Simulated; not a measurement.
The cell is the one relaxed in the Materials Project (mp-24719), not relaxed further here; entries there can be hypothetical.

An input for NiH and the output that it gave: DFT, LDA, all-electron LAPW, scalar-relativistic.

```yaml
crystal:
  lattice:
    - [0.0, 1.8386712457, 1.8386712457]
    - [1.8386712457, 0.0, 1.8386712457]
    - [1.8386712457, 1.8386712457, 0.0]
  atoms:
    - { symbol: Ni, position: [0.0, 0.0, 0.0] }
    - { symbol: H, position: [0.5, 0.5, 0.5] }
kpoints:
  mp_grid: { grid: [15, 15, 15] }
  band_path:
    path:
      - [0.0, 0.0, 0.0]
      - [0.5, 0.0, 0.5]
      - [0.625, 0.25, 0.625]
      - [0.375, 0.375, 0.75]
      - [0.0, 0.0, 0.0]
      - [0.5, 0.5, 0.5]
      - [0.5, 0.25, 0.75]
      - [0.5, 0.0, 0.5]
    npoints: 8
scf:
  occupations: { method: fermi_dirac, width: 0.05 }
hamiltonian:
  xc: lda
  pseudopotentials: { kind: all_electron, lapw: { basis_error: 0.0005 } }
output:
  forces: true
  stress: true
  eigenvalues: true
  fatbands: true
  populations: true
  dos: { projected: true, de: 0.2, e_range: [-14, 8] }
```

What the program printed:

```
Ni: projections on atomic orbitals take those of the free atom 1s2 2s2 2p6 3s2 3p6 3d8 4s2, of charge +0.00 (hamiltonian.pseudopotentials.projection_atoms)
H: projections on atomic orbitals take those of the free atom 1s1, of charge +0.00 (hamiltonian.pseudopotentials.projection_atoms)
LAPW: plane waves up to 9.620 Å⁻¹, error target 5.0e-4 eV per atom; small_component_spin mean_spin; H in spheres of 0.622 Å, 1 of its electrons in bands, Dirac shells []; Ni in spheres of 1.216 Å, 18 of its electrons in bands, Dirac shells []
Engine: dft
Pseudopotentials: kind: all_electron
Pseudopotential: Ni, LAPW, valence charge 18, Koelling and Harmon's equation, gaussian nucleus
Pseudopotential: H, LAPW, valence charge 1, Koelling and Harmon's equation, gaussian nucleus
Functional definition: SPW92
  exchange = slater_x
  correlation = pw_c
Crystal: 2 atoms, lattice volume = 12.432 Å³
Basis set: ecut = 352.5709674654776 eV, 169 PW (Γ), exchange–correlation at level 2
Bands: 14, of which v1, the nominal top of the filled ones, is band 10 counted from 1 (9 counted from 0)
Symmetry: 48 space group operations
Space group: Fm-3m (ITA 225), of the structure as read, at distance tolerance 2.3e-5 Å
k-points: 120 of 3375
Non-local potential: Ni, projectors of the file, none
Non-local potential: H, projectors of the file, none
Initial density: superposition of atomic densities (chi_scale 0.1, normalization cell, long waves kept (reshape's long-wave potential 0.00 eV rms))
Initial wavefunctions: plane waves of lowest kinetic energy (no species holds an atomic orbital)
Functional: x = slater, c = lda
iter 1 solved again at ethr=1.37e-4 eV; its pass at ethr=1.00e-1 eV (dr2=2.61e-2 eV) is discarded
SCF iter   1: F=—  HF=-41332.594372 eV  |F-HF|=—  |Δ(HF+E_count)|=         —  Δρ=1.87e-2  dr2=2.60e-2  ethr=1.37e-4  ⟨swp⟩=3.0  Hψ=12694  notcnv=0
preconditioner: auto → none  [metal: Δε(μ)=0.061 eV  Ē_g=14.569 eV  σ=0.050 eV  W_gap=0.29  n_scr=0 (ndim 8)  ℏωp=34.9 eV  f_vac=0.000  D(μ)=0.74/eV (n_scr^D=8)]
SCF iter   2: F=—  HF=-41332.615748 eV  |F-HF|=—  |Δ(HF+E_count)|=   2.14e-2  Δρ=1.85e-2  dr2=3.29e-2  ethr=1.37e-4  ⟨swp⟩=2.7  Hψ=5077  notcnv=0
SCF iter   3: F=—  HF=-41332.533385 eV  |F-HF|=—  |Δ(HF+E_count)|=   8.24e-2  Δρ=7.46e-3  dr2=5.28e-3  ethr=1.37e-4  ⟨swp⟩=2.0  Hψ=4920  notcnv=0
iter 4 solved again at ethr=4.29e-9 eV; its pass at ethr=2.78e-5 eV (dr2=8.15e-7 eV) is discarded
SCF iter   4: F=—  HF=-41332.529122 eV  |F-HF|=—  |Δ(HF+E_count)|=   4.26e-3  Δρ=1.24e-4  dr2=8.04e-7  ethr=4.29e-9  ⟨swp⟩=3.2  Hψ=8697  notcnv=0
SCF iter   5: F=—  HF=-41332.529118 eV  |F-HF|=—  |Δ(HF+E_count)|=   3.59e-6  Δρ=3.56e-5  dr2=6.20e-8  ethr=4.23e-9  ⟨swp⟩=2.0  Hψ=4417  notcnv=0
SCF iter   6: F=-41332.529118 eV  HF=-41332.529118 eV  |F-HF|=2.98e-9  |Δ(HF+E_count)|=   1.20e-7  Δρ=5.16e-6  dr2=1.55e-9  ethr=3.26e-10  ⟨swp⟩=2.0  Hψ=4418  notcnv=0
SCF 1 converged in 6 iterations: F = -41332.529118 eV  dr2 = 1.55e-9
the search or the solves at the SCF's close seem to have found levels that the self-consistency loop had missed (the run counts 1). By its estimate they hold under 1e-12 electrons; where the run keeps them, the occupations were computed again with them
NSCF: frozen V_eff on 57 k-points
SCF converged after 6 iterations
Free energy (F): -41332.529118 eV
Harris-Foulkes:  -41332.529118 eV  (|F-HF|=2.98e-9)
Internal energy: -41332.522151 eV  (E = F + TS)
E sigma→0 (E₀):  -41332.525635 eV
Entropy (-TS):   -0.006967 eV (-3.483 meV/atom)
Fermi energy:    17.171552 eV
--- Per-component energies (eV) ---
  E_band       = -290.179278
  E_kinetic    = 41973.706743
  E_xc         = -1674.309694
  E_electrostatic = -81631.919200  (all electrons and nuclei)
  E_smearing   = -0.006967  (= −TS)
  E_closure    = 0.000000  (closes the sum)
  E_atoms      = -41320.477951  (free atoms, spherical and without spin; not in F)
  Σ components = -41332.529118   (vs F -41332.529118, Δ=0.00e0)
  Basis errors (estimates in eV, not in F): energy 1.6e-4 per atom: plane waves 1.4e-4 (7.8e-5 summed), levels above the bands 8.4e-151, relativity 1.8e-9, radial functions 2.0e-5, core shells 3.6e-10; eigenvalues (radial functions only) 3.3e-6; not estimated: angular momenta, meshes, grids; target (lapw.basis_error) 5.0e-4; muffin-tin radii H 0.622 Å, Ni 1.216 Å
--- Forces (eV/Å), atoms counted from 1 ---
  atom   1  Ni    -0.00000000     0.00000000     0.00000000
  atom   2  H      0.00000000    -0.00000000    -0.00000000
  max |Σ_I F_I| component: 5.92e-31 eV/Å
--- Stress (GPa, compression-positive) ---
       -7.763081       0.000000      -0.000000
        0.000000      -7.763081       0.000000
       -0.000000       0.000000      -7.763081
  P = ⅓ Tr σ = -7.7631 GPa (-77.631 kbar)
--- Band table (eV; the first three rows and the last of 120) ---
  k-point 0: bands = ["-85.1066", "-45.8786", "-45.8786", "-45.8786", "4.6596", "15.0595", "15.0595", "15.0595", "15.9173", "15.9173", "32.3345", "38.3891", "38.3979", "38.3979"]
  k-point 1: bands = ["-85.1057", "-45.8852", "-45.8796", "-45.8796", "4.8081", "15.0102", "15.0940", "15.0940", "15.8964", "15.8964", "31.5151", "37.3640", "38.2766", "38.2766"]
  k-point 2: bands = ["-85.1033", "-45.9036", "-45.8822", "-45.8822", "5.2483", "14.8656", "15.1694", "15.1694", "15.8629", "15.8629", "29.6314", "35.6465", "38.0081", "38.0081"]
  k-point 119: bands = ["-85.0797", "-45.9802", "-45.9737", "-45.9341", "10.2526", "14.0643", "14.3346", "15.6963", "16.8688", "20.2458", "22.2412", "22.9445", "25.4425", "39.3273"]
--- Löwdin populations: 2 sites ---
  site symbol       q [e]
     0     Ni     27.5941
     1      H      1.2071
  spilling = 0.006856 (of n_electrons = 29.000000)
```

Spin polarisation is left out, and whether a magnetic state lies lower isn't shown here.

Time and hardware: the run behind this (2 atoms in its input) took 23 s of wall time on one thread (processor not recorded). The program was a development build.
